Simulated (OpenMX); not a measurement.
Crystal: ZrO2.

```
CELL_PARAMETERS angstrom
5.14870 0.00000 0.00000
0.00000 5.20230 0.00000
-0.84776 0.00000 5.25516
ATOMIC_POSITIONS crystal
Zr 0.27620 0.46030 0.70900
Zr 0.72380 0.96030 0.79100
Zr 0.72380 0.53970 0.29100
Zr 0.27620 0.03970 0.20900
O 0.06940 0.16850 0.84630
O 0.93060 0.66850 0.65370
O 0.93060 0.83150 0.15370
O 0.06940 0.33150 0.34630
O 0.44900 0.74410 0.97920
O 0.55100 0.24410 0.52080
O 0.55100 0.25590 0.02080
O 0.44900 0.75590 0.47920
```

```yaml
Program: OpenMX 3.8.5
Task: single point
Functional: PBE
Potentials_or_basis: OpenMX 2013 PBE set, Zr7.0-s3p2d2, O6.0-s2p2d1, grid cutoff 400 Ry
k_mesh: 5 × 5 × 5
Occupations: fermi-dirac, width 0.05 eV
Spin: no spin polarisation
```

On this cell: pressure 8.9 GPa; largest force 0.301 eV/Å; band gap on the k mesh 3.36 eV, indirect (least direct gap 3.44 eV).

The same run follows on a disturbed copy (atoms moved at random, drawn with an rms of 0.05 Å):

```
Zr O
1.0
     5.14870    0.00000    0.00000
     0.00000    5.20230    0.00000
    -0.84776    0.00000    5.25516
Zr O
4 8
Direct
  0.27209 0.46094 0.70766
  0.72466 0.95978 0.78699
  0.73566 0.54447 0.29032
  0.27946 0.03798 0.20890
  0.06237 0.15917 0.84232
  0.92925 0.66522 0.65365
  0.92736 0.84025 0.15603
  0.06389 0.32970 0.34891
  0.45815 0.75296 0.98770
  0.55011 0.24035 0.51975
  0.54967 0.25014 0.02449
  0.45197 0.75389 0.48110
```

Problem. What does the disturbed cell give?

Solution. The energy moves by +16.0 meV/atom; pressure 10.0 GPa; largest force 1.467 eV/Å; band gap on the k mesh 3.50 eV, indirect (least direct gap 3.58 eV).

Forces on the atoms (eV/Å):
```
Zr   0.749 -0.478  0.619
Zr  -0.861  0.122 -0.012
Zr  -1.324 -0.267 -0.385
Zr   0.266  0.182  0.357
O    1.020  0.833  0.036
O    0.258 -0.126  0.273
O    0.412 -0.125  0.178
O    0.668 -0.144 -0.106
O   -0.649 -1.095 -0.730
O   -0.212  0.170  0.120
O    0.029  0.967 -0.311
O   -0.345 -0.049 -0.033
```

Caveats: an odd mesh through Γ misses points on the zone boundary, where band edges often lie; the basis of atomic orbitals isn't converged, which shifts pressures, moduli and gaps.

Cost: of two timed runs behind this (PBE single point; inputs of 12 atoms), the shorter needed 8.4 min of wall time and the longer 8.6 min, on one thread of Arm Neoverse V1. Launch command: `openmx ZrO2.dat -nt 1 > ZrO2.std`. The hosts were shared with other jobs.
